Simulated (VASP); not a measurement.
Set up this calculation in VASP 6.6.1, as the native input.

```
Task                   : relaxation of cell and atoms
Functional             : PBEsol
Dispersion             : D3(BJ)
Potentials or basis    : VASP PAW PBE potentials, release 54 (Se, Ge)
Cutoff                 : 580 eV
k mesh                 : 8 × 8 × 8
Occupations            : fermi-dirac, width 0.05 eV
Spin                   : no spin polarisation
Further INCAR settings : LASPH = False; ALGO = Normal; EDIFF = 1e-08; NBANDS = 29; IBRION = 2; EDIFFG = -0.01; NSW = 40; ISIF = 3
```

The structure of GeSe lies in POSCAR:

```
GeSe
1.0
    0.0000000000      2.8814329186      2.8814329186
    2.8814329186      0.0000000000      2.8814329186
    2.8814329186      2.8814329186      0.0000000000
Se Ge
1 1
Direct
    0.5000000000      0.5000000000      0.5000000000
    0.0000000000      0.0000000000      0.0000000000
```

Measurements of this composition are mostly on another form, of space group No. 62.

The cell isn't the ideal one: volume scaled by 1.08.

The input as run:

INCAR

```
SYSTEM = GeSe
PREC = Accurate
ENCUT = 580
EDIFF = 1E-8
ISMEAR = -1
SIGMA = 0.05
LREAL = .False.
LASPH = .False.
NELM = 60
ALGO = Normal
ISIF = 3
LWAVE = .False.
LCHARG = .False.
GGA = PS
IVDW = 12
IBRION = 2
NSW = 40
EDIFFG = -0.01
NBANDS = 29
```

KPOINTS

```
Automatic mesh
0
Gamma
  8 8 8
  0 0 0
```

Potentials or basis: VASP PAW PBE potentials, release 54 (Se, Ge).

Command:

```bash
$ cat potpaw_PBE.54/Se/POTCAR potpaw_PBE.54/Ge/POTCAR > POTCAR
$ mpirun -np 1 vasp_std > vasp.out
```

It gave:

```yaml
Relaxed_volume: 20.83 Å³/atom
Relaxed_cell: a = 3.891 Å, b = 3.891 Å, c = 3.891 Å, α = 60.00°, β = 60.00°, γ = 60.00°
Space_group_after_relaxing_to_0.05_Å: Fm-3m (No. 225)
Energy_gained_by_relaxing: 68.0 meV/atom
Ionic_steps: 5
Pressure_after_relaxing: 0.0 GPa
Band_gap_on_the_k_mesh: 0.43 eV, direct
Dispersion_energy_per_atom: -0.327 eV
```

Caveat: the PAW data sets were made with another functional, which shifts forces and pressure a little.

Wall time 2.7 min on 1 thread of Intel(R) Xeon(R) Platinum 8488C (Sapphire Rapids), on a shared host, peak memory 0.21 GiB.
